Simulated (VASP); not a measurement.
**LaNiGe3 under changes of volume**

One of the cells (18.387 Å³/atom); the others are scaled copies at fixed shape and fractional positions:

```xyz
5
Lattice="-2.1863 2.1863 4.8086 2.1863 -2.1863 4.8086 2.1863 2.1863 -4.8086" Properties=species:S:1:pos:R:3 pbc="T T T"
La    0.0000    0.0000    5.5000
Ge    0.0000    0.0000    9.5301
Ge    2.1863    0.0000    3.1729
Ge    0.0000    2.1863    3.1729
Ni    0.0000    0.0000    2.2513
```

The cell comes from a database or a generator and needn't be the stable form of this composition.

```yaml
Program: VASP 6.6.1
Functional: PBE
Potentials_or_basis: VASP PAW PBE potentials, release 64 (La, Ge_d, Ni)
Cutoff: 520 eV
k_mesh: 9 × 9 × 9
Occupations: fermi-dirac, width 0.05 eV
Spin: collinear spin, ferromagnetic start
Starting_moments: "[0.0, 0.0, 0.0, 0.0, 1.0] μB"
```

| volume (Å³/atom) | energy over the lowest point (meV/atom) | pressure (GPa) | largest force (eV/Å) |
| --- | --- | --- | --- |
| 17.636 | ? | ? | ? |
| 18.012 | 23.37 | 6.7 | 0.193 |
| 18.387 | 10.42 | 4.3 | 0.146 |
| 19.137 | 0.00 | 0.2 | 0.096 |
| 19.513 | 1.49 | -1.5 | 0.108 |

**Question.** What does the run at 17.636 Å³/atom give?

**Answer.** Energy over the lowest point 42.30 meV/atom; pressure 9.4 GPa; largest force 0.244 eV/Å.

Worked out: A Birch-Murnaghan fit of order 2 (a polynomial in V^(-2/3)) to the other rows has its minimum at 19.19 Å³/atom with B0 = V·E''(V) = 94 GPa at fixed shape and positions, which overstates the stiffness. It gives 42.18 meV/atom at 17.636 Å³/atom, against the run's 42.30, and -dE/dV = 9.4 GPa, against 9.4.

Energies are extrapolated to zero smearing.

Time and hardware: 5 timed runs behind this (PBE equation of state; inputs of 5 atoms) needed 16 to 22 min of wall time each (median 20 min), on one MPI rank of Intel Xeon Platinum 8488C (Sapphire Rapids). Launch command: `mpirun -np 1 vasp_std > vasp.out`. The hosts were shared with other jobs.
